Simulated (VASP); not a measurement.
Set up this calculation in VASP 6.6.1, as the native input.

```
Task                   : work function
Functional             : PBE
Potentials or basis    : VASP PAW PBE potentials, release 64 (Cu, O)
Cutoff                 : 500 eV
k mesh                 : 9 × 9 × 1
Occupations            : tetrahedron
Spin                   : no spin polarisation
Further INCAR settings : ALGO = Normal; EDIFF = 1e-06
```

The structure of Cu6O5 lies in POSCAR:

```
Cu6O5
1.0
    2.9328708085      0.0000000000      0.0000000000
   -0.2297489625      2.9238581692      0.0000000000
    0.0000000000      0.0000000000     27.8898200000
Cu O
6 5
Cartesian
    1.4664354043      0.0000000000      7.5000000000
   -0.1148744813      1.4619290846     10.0779640000
    1.4664354043      0.0000000000     12.6559280000
   -0.1148744813      1.4619290846     15.2338920000
    1.4664354043      0.0000000000     17.8118560000
   -0.1148744813      1.4619290846     20.3898200000
    1.3515609230      1.4619290846      8.7889820000
    1.3515609230      1.4619290846     11.3669460000
    1.3515609230      1.4619290846     13.9449100000
    1.3515609230      1.4619290846     16.5228740000
    1.3515609230      1.4619290846     19.1008380000
```

The cell isn't the ideal one: the (0 0 1) slab of CuO, cut from the database cell, not relaxed.

The input as run:

INCAR

```
SYSTEM = Cu6O5
PREC     = Accurate       ! precision mode
ENCUT    = 500            ! plane-wave cutoff, eV
EDIFF    = 1E-6           ! SCF threshold, eV
ISMEAR   = -5             ! smearing method
SIGMA    = 0.05           ! smearing width, eV
LREAL    = .False.        ! projectors in reciprocal space
LASPH    = .True.         ! aspherical terms in the spheres
NELM     = 60             ! most SCF steps
ALGO     = Normal         ! electronic algorithm
ISIF     = 2              ! what is computed and relaxed
LWAVE    = .False.        ! write WAVECAR
LCHARG   = .True.         ! write CHGCAR
GGA      = PE             ! functional
LELF     = .True.         ! ELF
LVHAR    = .True.       
LVACPOTAV= .True.
```

KPOINTS

```
Automatic mesh
0
Gamma
  9 9 1
  0 0 0
```

Potentials or basis: VASP PAW PBE potentials, release 64 (Cu, O).

The run is started by

```console
$ cat potpaw_PBE.64/Cu/POTCAR potpaw_PBE.64/O/POTCAR > POTCAR
$ mpirun -np 1 vasp_std > vasp.out
```

Results of the run:

```
Largest force          : 0.436 eV/Å
Band gap on the k mesh : none (metal or under the smearing width)
```

Caveat: the run has no spin polarisation; semilocal functionals often make such compounds metallic where correlation or magnetic order opens a gap, which also shifts bond lengths; tetrahedron occupations give inexact forces and stress in metals.

It took 11 min on 1 thread of Intel(R) Xeon(R) Platinum 8488C (Sapphire Rapids) (shared host), peak memory 0.48 GiB.
